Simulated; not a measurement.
# SrWO₄, one structure, two calculations

Cell: an entry of the Crystallography Open Database (COD; perhaps a calculated or model structure) (listed for 0.2 GPa), its atoms then relaxed with PBE in this cell.

Space group I4_1/a:1 (No. 88); a = 5.3910, c = 11.8930 Å.

```csv
site,Wyckoff,site symmetry,x,y,z
Sr,4a,-4..,0.0000,0.5000,0.2500
W,4b,-4..,0.5000,0.0000,0.2500
O,16f,1,0.7370,0.8560,0.1666
```

One atom of each set is listed; the run and its k-mesh use a cell of 12 atoms with edges of 7.06, 7.06, 7.06 Å.

First run. The numbers come from a DFT calculation (PBE, plane waves and PAW, scalar-relativistic, 420 eV cutoff, Γ-centred 5×5×5 k-points, Fermi–Dirac smearing 0.02 eV).

```json
{"site": "Sr", "V_zz (10²¹ V/m²)": "-3.04", "η": "0.00"}
{"site": "W", "V_zz (10²¹ V/m²)": "11.83", "η": "0.00"}
{"site": "O", "V_zz (10²¹ V/m²)": "2.06", "η": "0.46"}
```

Second run. The same atoms and settings, except that the functional is r2SCAN and the cutoff is 500 eV.

Task: What does the second run give?

Result: 

| site | V_zz | η | change of V_zz |
| --- | --- | --- | --- |
| Sr | -3.15 | 0.00 | -0.11 |
| W | 11.90 | 0.00 | +0.07 |
| O | 2.28 | 0.43 | +0.22 |

The largest change of V_zz is on O, from 2.06 to 2.28. In per cent, |V_zz| changes by +4 on Sr, +1 on W, +11 on O (all sites that start above 0.5).

Without spin–orbit coupling the gradients at and beside W can be off by some per cent, at some sites by more. The database entry as given showed forces above 3 eV/Å or a pressure above 30 GPa, though relaxing it moves no atom far.
For the second run: The largest force is 0.5 eV/Å, so the atoms aren't at the calculated equilibrium and relaxing them would move these values.

Time and hardware: of two timed runs behind this (inputs of 12 atoms), the shorter needed 51 s of wall time and the longer 52 s, on one thread of Arm Neoverse V2. Launch command: `dft run input.yaml --threads 1 --pin off --max-ram 2560MiB --backend cpu --events-out ev --progress --plain --runs-dir out`. The hosts were shared, and the program was a development build.
